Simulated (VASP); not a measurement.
Na2S: single point with PBE

Na2S:

```xyz
3
Lattice="0.0000 3.3531 3.3531 3.3531 0.0000 3.3531 3.3531 3.3531 0.0000" Properties=species:S:1:pos:R:3 pbc="T T T"
Na    1.6765    1.6765    1.6765
Na    5.0296    5.0296    5.0296
S     0.0000    0.0000    0.0000
```

The cell isn't the ideal one: strained and moved within the space group.

```json
{
 "Program": "VASP 6.6.1",
 "Task": "single point",
 "Functional": "PBE",
 "Potentials or basis": "VASP PAW PBE potentials, release 64 (Na_pv, S)",
 "Cutoff": "520 eV",
 "k mesh": "6 × 6 × 6",
 "Occupations": "gaussian, width 0.02 eV",
 "Spin": "no spin polarisation",
 "Dipole correction": "no",
 "Further INCAR settings": "ALGO = Normal; EDIFF = 1e-06; NBANDS = 17"
}
```

| Item | Value |
| --- | --- |
| Pressure | -1.5 GPa |
| Band gap on the k mesh | 2.25 eV, direct |

Levels at points of the mesh, in eV from the valence-band top:
```csv
k point,band 7,band 8,band 9,band 10,band 11,band 12,band 13,band 14
"(0.00, 0.00, 0.00)",-10.05,0.00,0.00,0.00,2.25,7.49,7.49,7.49
"(0.50, 0.00, 0.00)",-9.85,-1.52,-0.13,-0.13,4.49,6.14,6.98,6.98
"(0.50, 0.50, 0.00)",-9.78,-1.36,-0.43,-0.43,3.80,5.77,7.87,9.29
```

Wall time 28 s on 1 thread of Intel(R) Xeon(R) Platinum 8375C CPU @ 2.90GHz (Ice Lake), with other jobs on the host, peak memory 0.19 GiB.
